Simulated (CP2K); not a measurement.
**TlBi2 under changes of volume**

One of the cells (31.927 Å³/atom); the others are scaled copies at fixed shape and fractional positions:

```
Bi Tl
1.0
     5.70866    0.00000    0.00000
    -2.85433    4.94385    0.00000
     0.00000    0.00000    3.39376
Bi Tl
2 1
Direct
  0.33333 0.66667 0.50000
  0.66667 0.33333 0.50000
  0.00000 0.00000 0.00000
```

The cell is a database's computed one.

| Item | Value |
| --- | --- |
| Program | CP2K 2026.2 |
| Functional | PBEsol |
| Potentials or basis | POTENTIAL_UZH Bi GTH-PBE-q5, Tl GTH-PBE-q13; TZVP-MOLOPT-PBE-GTH basis |
| Density cutoff | 6123 eV |
| k mesh | 6 × 6 × 8 |
| Occupations | fermi-dirac, width 0.05 eV |
| Spin | no spin polarisation |

```tsv
volume (Å³/atom)	energy over the lowest point (meV/atom)	pressure (GPa)
30.011	?	?
30.650	3.61	1.5
31.289	0.00	0.4
31.927	0.28	-0.5
32.566	3.98	-1.3
33.204	10.74	-2.0
33.843	20.24	-2.7
```

Question: What does the run at 30.011 Å³/atom give?

Answer: Energy over the lowest point 11.64 meV/atom; pressure 2.6 GPa.

Worked out: A Birch-Murnaghan fit of order 3 (a polynomial in V^(-2/3)) to the other rows has its minimum at 31.56 Å³/atom with B0 = V·E''(V) = 46 GPa and B' = 4.8 at fixed shape and positions, which overstates the stiffness. It gives 11.56 meV/atom at 30.011 Å³/atom, against the run's 11.64, and -dE/dV = 2.6 GPa, against 2.6.

Energies are extrapolated to zero smearing.

Caveats: the potentials were made for another functional, which shifts forces and pressure; the basis of atomic orbitals isn't converged, which shifts pressures, moduli and gaps.

Timing: 7 timed runs behind this (PBEsol single point; inputs of 3 atoms) needed 54 to 80 s of wall time each (median 68 s), on one thread of Intel Xeon Platinum 8488C (Sapphire Rapids). Launch command: `OMP_NUM_THREADS=1 cp2k.psmp -i tlbi2_eos.inp -o tlbi2_eos.out`. The hosts were shared, so the times are rough.
